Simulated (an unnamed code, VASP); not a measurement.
## Two plane-wave programs on GaP

File INCAR:

```
SYSTEM = GaP
  PREC = Accurate
  ENCUT = 520
  EDIFF = 1E-7
  ISMEAR = 0
  SIGMA = 0.025
  LREAL = .False.
  LASPH = .True.
  NELM = 60
  ALGO = Normal
  ISIF = 2
  LWAVE = .False.
  LCHARG = .False.
  GGA = PE
```

Contents of KPOINTS:

```
regular mesh
0
Gamma
  8 8 4
  0 0 0
```

POSCAR

```
GaP
1.0
    3.8417188846      0.0000000000      0.0000000000
   -1.9208594423      3.3270261483      0.0000000000
    0.0000000000      0.0000000000      6.3329327300
Ga P
2 2
Direct
    0.3333333333      0.6666666667      0.0000544900
    0.6666666667      0.3333333333      0.5000544900
    0.3333333333      0.6666666667      0.3739455100
    0.6666666667      0.3333333333      0.8739455100
```

Contents of input.yaml:

```yaml
crystal:
  lattice:
    - [3.8417188846, 0.0, 0.0]
    - [-1.9208594423, 3.3270261483, 0.0]
    - [0.0, 0.0, 6.33293273]
  atoms:
    - { symbol: Ga, position: [0.3333333333, 0.6666666667, 5.449e-05] }
    - { symbol: Ga, position: [0.6666666667, 0.3333333333, 0.50005449] }
    - { symbol: P, position: [0.3333333333, 0.6666666667, 0.37394551] }
    - { symbol: P, position: [0.6666666667, 0.3333333333, 0.87394551] }
hamiltonian:
  xc: pbe
  pseudopotentials: { kind: paw }
kpoints:
  mp_grid: { grid: [8, 8, 4] }
scf:
  occupations: { method: gaussian, width: 0.025 }
output:
  forces: true
  stress: true
  eigenvalues: true
```

Measurements of this composition are mostly on another form, of space group No. 216.

Alike in both runs: task single point; functional PBE; k mesh 8 × 8 × 4; occupations gaussian, width 0.025 eV; no spin polarisation.

|  | VASP | unnamed code |
| --- | --- | --- |
| version | VASP 6.6.1 | unnamed code |
| potentials or method | VASP PAW PBE potentials, release 64 (Ga_d, P) | unnamed-code PAW |
| plane-wave cutoff (eV) | 520 | 420 |
| valence electrons in the cell | 36 | 36 |

|  | VASP | unnamed code | unnamed code less VASP |
| --- | --- | --- | --- |
| gap on the k mesh at the Fermi level (eV) | 1.37 | 1.37 | +0.002 |
| least direct gap on the mesh (eV) | 1.37 | 1.37 | +0.002 |
| pressure (GPa) | 2.5 | 2.5 | +0.02 |

A k mesh can miss the band edges. As with any semilocal functional, this PBE gap is likely too small.

Cost of the runs:

|  | VASP | unnamed code |
| --- | --- | --- |
| wall time | not given | 3.1 s |
| run on | 1 core | 2 threads |
| processor | Intel Xeon Platinum 8488C (Sapphire Rapids) | Intel Xeon at 2.7 GHz |
| launch command | `mpirun -np 1 vasp_std > vasp.out` | `dft run input.yaml --threads 2 --pin off --max-ram 5632MiB --backend cpu --events-out ev --progress --plain --runs-dir out` |

Each run was timed once on a shared host, so it is rough. A time includes anything else that the run computed. The unnamed code was a development build. These times show the scale of the cost.
